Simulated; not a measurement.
# Cr2GeC (P6_3/mmc): band structure with PBEsol

Aim: the band structure of Cr2GeC with PBEsol.

All numbers are computed with an electronic-structure code; they aren't measurements. Logs are shortened: lines on timing, memory, paths and dates and some standing lists are left out, and cuts for length are marked.

### 1 The structure

It takes space group P6_3/mmc (No. 194, hexagonal). The conventional cell has a = 2.982 Å, b = 2.982 Å, c = 12.217 Å, α = 90.00°, β = 90.00°, γ = 120.00°. Ge (site symmetry -6m2) is surrounded by 6 Cr at 2.62 Å and 6 Ge at 2.98 Å. Cr (site symmetry 3m) is surrounded by 3 C at 2.03 Å. C (site symmetry -3m) has 6 Cr at 2.03 Å as nearest neighbours.

The cell comes from a database or a generator and needn't be the stable form of this composition.

### 2 Band structure, PBEsol, collinear spin, ferromagnetic start

The input, input.yaml:

```yaml
crystal:
  lattice:
    - [2.9820174295, 0.0, 0.0]
    - [-1.4910087147, 2.5825028484, 0.0]
    - [0.0, 0.0, 12.21742986]
  atoms:
    - { symbol: Ge, position: [0.3333333333, 0.6666666667, 0.75] }
    - { symbol: Ge, position: [0.6666666667, 0.3333333333, 0.25] }
    - { symbol: Cr, position: [0.6666666667, 0.3333333333, 0.91122481], spin: 3.0 }
    - { symbol: Cr, position: [0.3333333333, 0.6666666667, 0.08877519], spin: 3.0 }
    - { symbol: Cr, position: [0.3333333333, 0.6666666667, 0.41122481], spin: 3.0 }
    - { symbol: Cr, position: [0.6666666667, 0.3333333333, 0.58877519], spin: 3.0 }
    - { symbol: C, position: [0.0, 0.0, 0.0] }
    - { symbol: C, position: [0.0, 0.0, 0.5] }
hamiltonian:
  xc: pbesol
  pseudopotentials: { kind: paw }
magnetization:
  spin_polarized: true
kpoints:
  mp_grid: { grid: [10, 10, 3] }
  band_path:
    path:
      - [[0.0, 0.0, 0.0], [0.5, 0.0, 0.0], [0.3333333333, 0.3333333333, 0.0], [0.0, 0.0, 0.0], [0.0, 0.0, 0.5], [0.5, 0.0, 0.5], [0.3333333333, 0.3333333333, 0.5], [0.0, 0.0, 0.5]]
      - [[0.5, 0.0, 0.5], [0.5, 0.0, 0.0]]
      - [[0.3333333333, 0.3333333333, 0.0], [0.3333333333, 0.3333333333, 0.5]]
    npoints: 10
scf:
  occupations: { method: fermi_dirac, width: 0.05 }
  n_extra_bands: 20
output:
  forces: true
  stress: true
  eigenvalues: true
  fatbands: true
```

Potentials or basis: built-in PAW.

Started as:

```bash
$ dft run input.yaml --threads 4 --pin off --max-ram 11264MiB --backend cpu --events-out ev --progress --plain --runs-dir out
```

What it wrote:

```text
Warning: RAYON_NUM_THREADS=4 ignored (pool sized by the plan → 4); use --threads N
scf.n_extra_bands = 20 over 46 filled bands (N_el = 92.0): the run solves 66 bands
Engine: dft, aarch64-unknown-linux-gnu
Pseudopotentials: kind: paw
Pseudopotential: Ge, paw, valence charge 14, recommended cutoff 420 eV (normal), Ge.paw
Pseudopotential: Cr, paw, valence charge 14, recommended cutoff 420 eV (normal), Cr.paw
Pseudopotential: C, paw, valence charge 4, recommended cutoff 420 eV (normal), C.paw
Functional definition: PBEsol
  exchange = pbesol_x
  correlation = pbesol_c
Crystal: 8 atoms, lattice volume = 94.087 Å³
Basis set: ecut = 420 eV, 1805 PW (Γ), exchange–correlation on 40×40×180 points (8 copies of the dense FFT grid, shifted against one another)
Bands: 66, of which v1, the nominal top of the filled ones, is band 46 counted from 1 (45 counted from 0)
Symmetry: 24 space group operations
Space group: P63/mmc (ITA 194), of the structure as read, at distance tolerance 4.5e-5 Å
Magnetic group: BNS 194.263 (UNI 1493), of the structure as read, at distance tolerance 4.5e-5 Å
k-points: 28 of 300
Non-local potential: Ge, projectors of the file, l = 0: 2, l = 1: 2, l = 2: 3, l = 3: 1
Non-local potential: Cr, projectors of the file, l = 0: 3, l = 1: 2, l = 2: 3, l = 3: 1
Non-local potential: C, projectors of the file, l = 0: 2, l = 1: 2, l = 2: 1
PAW form: soft (Blöchl's): semilocal exchange-correlation on the pseudo side does not see the compensation charge
PAW frozen core: Ge, regenerated for the run's functional, and the local potential with it (the file was generated under x = pbe(κ = 0.804, μ = 0.2195149727645171), c = pbe(β = 0.06672455060314922))
PAW frozen core: Cr, regenerated for the run's functional, and the local potential with it (the file was generated under x = pbe(κ = 0.804, μ = 0.2195149727645171), c = pbe(β = 0.06672455060314922))
PAW frozen core: C, regenerated for the run's functional, and the local potential with it (the file was generated under x = pbe(κ = 0.804, μ = 0.2195149727645171), c = pbe(β = 0.06672455060314922))
PAW one-centre angular grid: Ge, 590 points (default); XC on 64 Gauss nodes
PAW one-centre angular grid: Cr, 590 points (default); XC on 64 Gauss nodes
PAW one-centre angular grid: C, 110 points (default); XC on 64 Gauss nodes
Initial density: superposition of atomic densities (chi_scale 0.1, normalization cell, long waves kept (reshape's long-wave potential 0.21 eV rms))
Starting moments: Σ|m| = 12 μB on 4 of 8 sites
Initial wavefunctions: pseudopotential atomic-orbital guess
Functional: x = pbesol(κ = 0.804, μ = 0.12345679012345678), c = pbesol(β = 0.046)
SCF iter   1: F=—  HF=-22411.351850 eV  |F-HF|=—  |Δ(HF+E_count)|=         —  Δρ=2.21e-1 (↑2.21e-1 ↓7.07e-2)  dr2=4.13e1  dr2_m=1.48e1  M=2.411 μB ∫|m|=2.679 μB  β_m=0.30  ethr=3.10e-3  ⟨swp⟩=5.3  Hψ=11659  notcnv=0  defer=15
Mixer restart at iter 1: flushing history
preconditioner: auto → Kerker (q_TF=auto, 2.718 Å⁻¹)  [metal: Δε(μ)=0.008 eV  Ē_g=15.711 eV  σ=0.050 eV  W_gap=0.04  n_scr=40 (ndim 8)  ℏωp=29.7 eV  f_vac=0.000  D(μ)=6.83/eV (n_scr^D=80)]
spin=Collinear: Kerker preconditioning applied to the charge; magnetization (m = ρ↑ − ρ↓) channel mixes plain (no charge-response kernel on spin).
SCF iter   2: F=—  HF=-22401.295228 eV  |F-HF|=—  |Δ(HF+E_count)|=    1.01e1  Δρ=1.14e-1 (↑1.14e-1 ↓5.14e-2)  dr2=9.41e0  dr2_m=5.02e0  M=3.207 μB ∫|m|=3.535 μB  β_m=0.45  ethr=3.10e-3  ⟨swp⟩=2.9  Hψ=7658  notcnv=0  defer=417
SCF iter   3: F=—  HF=-22397.445232 eV  |F-HF|=—  |Δ(HF+E_count)|=    3.85e0  Δρ=2.14e-2 (↑1.64e-2 ↓2.14e-2)  dr2=2.30e-1  dr2_m=1.65e-1  M=3.883 μB ∫|m|=4.334 μB  β_m=0.63  ethr=3.10e-3  ⟨swp⟩=2.3  Hψ=6020  notcnv=0  defer=390
SCF iter   4: F=—  HF=-22397.835967 eV  |F-HF|=—  |Δ(HF+E_count)|=   3.91e-1  Δρ=1.10e-2 (↑7.51e-3 ↓1.10e-2)  dr2=5.05e-2  dr2_m=6.49e-2  M=3.430 μB ∫|m|=3.901 μB  β_m=0.81  ethr=2.50e-4  ⟨swp⟩=2.3  Hψ=7366  notcnv=0  defer=406
[... 28 lines left out ...]
SCF iter   6: F=-22397.959452 eV  HF=-22397.959452 eV  |F-HF|=1.27e-8  |Δ(HF+E_count)|=   5.19e-7  Δρ=1.27e-6 (↑1.27e-6 ↓9.60e-7)  dr2=1.29e-8  dr2_m=6.58e-11  M=0.000 μB ∫|m|=4.264 μB  ethr=1.09e-10  ⟨swp⟩=1.0  Hψ=7618  notcnv=0
SCF iter   7: F=-22397.959452 eV  HF=-22397.959452 eV  |F-HF|=1.27e-8  |Δ(HF+E_count)|=  9.46e-11  Δρ=1.29e-6 (↑1.29e-6 ↓9.71e-7)  dr2=1.29e-8  dr2_m=7.01e-11  M=0.000 μB ∫|m|=4.264 μB  ethr=1.40e-11  ⟨swp⟩=1.0  Hψ=10238  notcnv=0
SCF 2 converged in 7 iterations: F = -22397.959452 eV  dr2 = 1.29e-8
Initial wavefunctions: those read from a saved state, or passed on in memory by an earlier step or the calling program
iter 1 solved again at ethr=1.40e-11 eV; its pass at ethr=3.10e-3 eV (dr2=1.29e-8 eV) is discarded
SCF iter   1: F=—  HF=-22397.959452 eV  |F-HF|=—  |Δ(HF+E_count)|=         —  Δρ=1.28e-6 (↑1.28e-6 ↓9.70e-7)  dr2=1.29e-8  dr2_m=7.00e-11  M=0.000 μB ∫|m|=4.264 μB  β_m=0.30  ethr=1.40e-11  ⟨swp⟩=1.9  Hψ=10709  notcnv=0
preconditioner: auto → Kerker (q_TF=auto, 2.718 Å⁻¹)  [metal: Δε(μ)=0.028 eV  Ē_g=14.818 eV  σ=0.050 eV  W_gap=0.14  n_scr=40 (ndim 8)  ℏωp=29.7 eV  f_vac=0.000  D(μ)=6.65/eV (n_scr^D=78)]
spin=Collinear: Kerker preconditioning applied to the charge; magnetization (m = ρ↑ − ρ↓) channel mixes plain (no charge-response kernel on spin).
SCF iter   2: F=-22397.959452 eV  HF=-22397.959452 eV  |F-HF|=3.92e-8  |Δ(HF+E_count)|=  5.57e-10  Δρ=1.47e-6 (↑1.35e-6 ↓1.47e-6)  dr2=4.03e-8  dr2_m=2.00e-10  M=0.000 μB ∫|m|=4.264 μB  ethr=1.40e-11  ⟨swp⟩=4.2  Hψ=8797  notcnv=0
SCF 3 converged in 2 iterations: F = -22397.959452 eV  dr2 = 4.03e-8
WARN: the starting moments were not kept: 2 of 4 ended reversed and 2 kept their direction, counting a site from 0.1 of the cell's largest site moment. The largest reversed, site 5 (counted from 0, in the order of the report's site_moments_mub), started with +3.0 μB and closes at -8.4e-1 μB in its sphere. The net magnetisation is 2.8e-5 μB in size, at most 0.1 of the 12 μB that the starting moments add up to as vectors. The SCF closed on another magnetic arrangement than the starting moments describe; that does not show which of the two is lower. This SCF took its magnetisation from a saved state (the deck's checkpoint.read, a session's seed or a resume), or from the single point or search that the run made first, and not from the starting moments. Where the run's atoms have moved since that state, how it is taken is a key of its own (checkpoint.density_extrapolation: follow_atoms, where typed, takes the whole of its magnetisation to them with its atoms, but for some exceptions; the density_extrapolation keyword of a session's seed is the same key). To be rid of a resumed run's state, run its deck in a fresh run directory. To be rid of the state of a single point that the run made first, give starting moments in the input or, where a deck that gives them still makes one, type scf.lower_state_search: off. To try another start, run it without that state.
NSCF: frozen V_eff on 93 k-points
SCF converged after 2 iterations
Magnetization: 0.0000 μB (46.0000 up, 46.0000 down)
Absolute magnetization: 4.2648 μB (∫|ρ↑−ρ↓|, with the PAW one-centre terms)
Spin contamination: 1.4674 ħ² per cell (⟨S²⟩ above its minimum at these occupations)
Per-site moments (μB) at R_I (Å): [(0.020138097156177967, 1.0791483110857418), (-0.020139810390029045, 1.079148311085742), (-0.843433845697693, 0.8393650217497284), (0.8434486568031454, 0.8393650217497284), (0.8434486568031453, 0.8393650217497284), (-0.8434338456976939, 0.8393650217497284), (-2.4819665807069723e-6, 0.8393650217497284), (-2.481966581335553e-6, 0.8393650217497284)]
Free energy (F): -22397.959452 eV
Harris-Foulkes:  -22397.959452 eV  (|F-HF|=3.92e-8)
Internal energy: -22397.903492 eV  (E = F + TS)
E sigma→0 (E₀):  -22397.931472 eV
Entropy (-TS):   -0.055960 eV (-6.995 meV/atom)
Fermi energy:    15.645436 eV
--- Per-component energies (eV) ---
  E_band       = -833.742887
  E_kinetic    = 1770.686371
  E_local      = -9482.668214  (includes V_loc(G=0)·N_el)
  E_nonlocal   = 1214.273291
  E_hartree    = 4108.894277
  E_xc         = -801.135681
  E_vxc        = -960.257264  (∫ρ·V_xc dr)
  E_paw        = -8816.668946  (= ΣΔE_a)
  E_vpaw       = -1593.566868  (= ΣTr[D̂ρ^β])
  E_aug_tail   = 0.002080  (compensation charges beyond the density's cutoff)
  E_ewald      = -10393.804743
  E_core_change = 2.518072  (= ΣΔE_core)
  E_smearing   = -0.055960  (= −TS)
  E_closure    = -0.000000  (closes the sum)
  Σ components = -22397.959452   (vs F -22397.959452, Δ=0.00e0)
--- Forces (eV/Å), atoms counted from 1 ---
  atom   1  Ge    -0.00000000     0.00000000    -0.00000000
  atom   2  Ge     0.00000000    -0.00000000     0.00000000
  atom   3  Cr     0.00000000    -0.00000000     1.17657595
  atom   4  Cr    -0.00000000     0.00000000    -1.17666417
  atom   5  Cr    -0.00000000     0.00000000     1.17666417
  atom   6  Cr     0.00000000    -0.00000000    -1.17657595
  atom   7  C      0.00000000    -0.00000000     0.00004989
  atom   8  C      0.00000000     0.00000000    -0.00004989
  max |Σ_I F_I| component: 1.30e-16 eV/Å
--- Stress (GPa, compression-positive) ---
      -16.377967       0.000000       0.000000
        0.000000     -16.377967       0.000000
        0.000000       0.000000     -17.878141
  P = ⅓ Tr σ = -16.8780 GPa (-168.780 kbar)
--- Band table (eV; the first three rows and the last of 56) ---
  k-point 0 ↑: bands = ["-56.4206", "-56.4205", "-55.3992", "-55.3991", "-27.9309", "-27.9275", "-27.8205", "-27.8205", "-27.8204", "-27.8204", "-26.8499", "-26.8499", "-26.8498", "-26.8498", "-26.8408", "-26.8370", "-8.9955", "-8.9955", "-8.9893", "-8.9893", "-8.8914", "-8.8847", "-8.8621", "-8.8621", "-8.8606", "-8.8606", "2.3310", "2.8672", "3.6009", "4.6148", "8.5066", "9.9566", "11.8568", "11.9184", "11.9184", "11.9581", "11.9581", "13.1681", "14.5123", "14.5132", "14.5132", "14.5476", "14.5476", "14.8791", "15.2250", "15.2250", "15.3862", "15.3862", "16.2633", "16.2633", "16.3311", "16.3311", "18.0865", "18.6305", "20.1866", "20.1866", "20.5837", "20.5837", "21.5051", "23.4055", "23.5445", "23.5445", "23.9159", "23.9159", "24.5865", "26.0460"]
  k-point 1 ↑: bands = ["-56.4206", "-56.4205", "-55.3992", "-55.3991", "-27.9309", "-27.9275", "-27.8205", "-27.8205", "-27.8204", "-27.8204", "-26.8499", "-26.8499", "-26.8498", "-26.8498", "-26.8407", "-26.8371", "-8.9955", "-8.9955", "-8.9893", "-8.9893", "-8.8914", "-8.8847", "-8.8621", "-8.8621", "-8.8606", "-8.8606", "2.4199", "2.6623", "3.9087", "4.3863", "8.8204", "9.5105", "11.9276", "11.9276", "11.9486", "11.9486", "12.2722", "12.8919", "14.5205", "14.5205", "14.5401", "14.5401", "14.5637", "14.8568", "15.2637", "15.2637", "15.3450", "15.3450", "16.2742", "16.2742", "16.3217", "16.3217", "18.1787", "18.4792", "20.2785", "20.2785", "20.4803", "20.4803", "21.8925", "22.7582", "23.6423", "23.6423", "23.8327", "23.8327", "25.1722", "25.8324"]
  k-point 2 ↑: bands = ["-56.4188", "-56.4187", "-55.3973", "-55.3972", "-27.9281", "-27.9249", "-27.8365", "-27.8364", "-27.8244", "-27.8243", "-26.8661", "-26.8659", "-26.8537", "-26.8536", "-26.8385", "-26.8349", "-8.9972", "-8.9909", "-8.9867", "-8.9805", "-8.8858", "-8.8792", "-8.8669", "-8.8655", "-8.8632", "-8.8618", "2.5265", "3.0198", "3.8131", "4.7412", "8.7359", "10.1289", "11.2510", "11.6979", "11.9497", "11.9844", "12.4263", "13.1253", "14.3043", "14.3933", "14.4315", "14.5611", "14.6196", "14.8152", "15.0302", "15.2262", "15.4091", "15.4888", "16.2744", "16.2912", "16.3655", "16.4164", "18.1795", "18.8542", "19.7931", "20.1263", "20.3392", "20.5323", "21.7136", "21.9852", "22.4174", "22.9397", "23.4167", "23.6854", "25.0838", "26.5333"]
  k-point 27 ↓: bands = ["-56.3993", "-56.3992", "-55.3776", "-55.3775", "-27.9518", "-27.9515", "-27.9193", "-27.9191", "-27.8969", "-27.8949", "-26.9814", "-26.9811", "-26.9473", "-26.9470", "-26.8159", "-26.8137", "-8.9679", "-8.9619", "-8.9411", "-8.9351", "-8.9010", "-8.9001", "-8.8913", "-8.8903", "-8.8289", "-8.8230", "4.9036", "4.9051", "8.3774", "8.4290", "10.0684", "10.1160", "10.6117", "10.6776", "11.0991", "11.2981", "11.9444", "12.1467", "12.4895", "12.5806", "12.7371", "12.8932", "14.1469", "14.9130", "15.0740", "15.2497", "15.9366", "16.1933", "16.3719", "16.4418", "16.5604", "17.1501", "17.2158", "17.3132", "17.8745", "18.1449", "18.4692", "18.5762", "18.9405", "19.2276", "20.2467", "20.6691", "21.5985", "22.3066", "23.8696", "24.4362"]
```

It took 98 s on 4 threads of Arm Neoverse V1, shared host; peak memory 1.4 GiB.

What came out:

```yaml
Free_energy: -22397.9595 eV
Pressure: -16.9 GPa
Largest_force: 1.177 eV/Å
Band_gap_on_the_k_mesh: none (metal or under the smearing width)
Net_moment: 0.00 μB per cell
Absolute_moment: 4.26 μB per cell
Site_moments: Ge +0.02, -0.02; Cr -0.84, +0.84; C -0.00 μB
```

Forces in eV/Å, atoms in the order of the input:
```
Ge   0.000  0.000  0.000
Ge   0.000  0.000  0.000
Cr   0.000  0.000  1.177
Cr   0.000  0.000 -1.177
Cr   0.000  0.000  1.177
Cr   0.000  0.000 -1.177
C    0.000  0.000  0.000
C    0.000  0.000  0.000
```

Stress tensor (GPa, compression positive):
```
-16.38   0.00   0.00
  0.00 -16.38   0.00
  0.00   0.00 -17.88
```

Levels at the corners of the path, in eV from the Fermi level:
Spin up:
```tsv
point	band 42	band 43	band 44	band 45	band 46	band 47	band 48	band 49	band 50	band 51
Γ	-1.10	-1.10	-0.77	-0.42	-0.42	-0.26	-0.26	0.62	0.62	0.69
M	-2.44	-0.29	-0.12	0.21	0.25	0.30	0.72	0.89	1.23	1.34
K	-2.75	-1.73	-0.52	-0.45	-0.23	-0.05	0.50	0.58	0.85	0.91
Γ	-1.10	-1.10	-0.77	-0.42	-0.42	-0.26	-0.26	0.62	0.62	0.69
A	-1.11	-1.06	-0.80	-0.35	-0.35	-0.33	-0.33	0.63	0.63	0.67
L	-2.47	-0.11	-0.08	-0.01	0.25	0.26	0.73	0.92	1.24	1.33
H	-2.73	-1.40	-0.84	-0.53	-0.44	0.45	0.45	0.58	0.90	0.91
A	-1.11	-1.06	-0.80	-0.35	-0.35	-0.33	-0.33	0.63	0.63	0.67
L	-2.47	-0.11	-0.08	-0.01	0.25	0.26	0.73	0.92	1.24	1.33
M	-2.44	-0.29	-0.12	0.21	0.25	0.30	0.72	0.89	1.23	1.34
K	-2.75	-1.73	-0.52	-0.45	-0.23	-0.05	0.50	0.58	0.85	0.91
H	-2.73	-1.40	-0.84	-0.53	-0.44	0.45	0.45	0.58	0.90	0.91
```
Spin down:
```tsv
point	band 44	band 45	band 46	band 47	band 48	band 49
Γ	-0.77	-0.42	-0.42	-0.26	-0.26	0.62
M	-0.12	0.21	0.25	0.30	0.72	0.89
K	-0.52	-0.45	-0.23	-0.05	0.50	0.58
Γ	-0.77	-0.42	-0.42	-0.26	-0.26	0.62
A	-0.80	-0.35	-0.35	-0.33	-0.33	0.63
L	-0.08	-0.01	0.25	0.26	0.73	0.92
H	-0.84	-0.53	-0.44	0.45	0.45	0.58
A	-0.80	-0.35	-0.35	-0.33	-0.33	0.63
L	-0.08	-0.01	0.25	0.26	0.73	0.92
M	-0.12	0.21	0.25	0.30	0.72	0.89
K	-0.52	-0.45	-0.23	-0.05	0.50	0.58
H	-0.84	-0.53	-0.44	0.45	0.45	0.58
```

Caveat: the PAW data sets come from PBE, with cores solved anew for the run's functional, which leaves a small shift of forces and pressure; forces of over 1 eV/Å show positions far from the minimum, so gaps and moduli don't describe the material at rest; the starting moments weren't kept.

### 3 The reference run

An earlier run on the cell as given: functional PBEsol; potentials or basis built-in PAW; cutoff 420 eV (not typed: the program's choice for these potentials); k mesh 10 × 10 × 3; occupations fermi-dirac, width 0.05 eV; collinear spin, ferromagnetic start; starting moments [0.0, 0.0, 3.0, 3.0, 3.0, 3.0, 0.0, 0.0] μB.

- Pressure: -16.9 GPa
- Largest force: 1.177 eV/Å
- Band gap on the k mesh: none (metal or under the smearing width)
- Net moment: 0.00 μB per cell
- Absolute moment: 4.26 μB per cell
- Site moments: Ge +0.02, -0.02; Cr -0.84, +0.84; C -0.00 μB
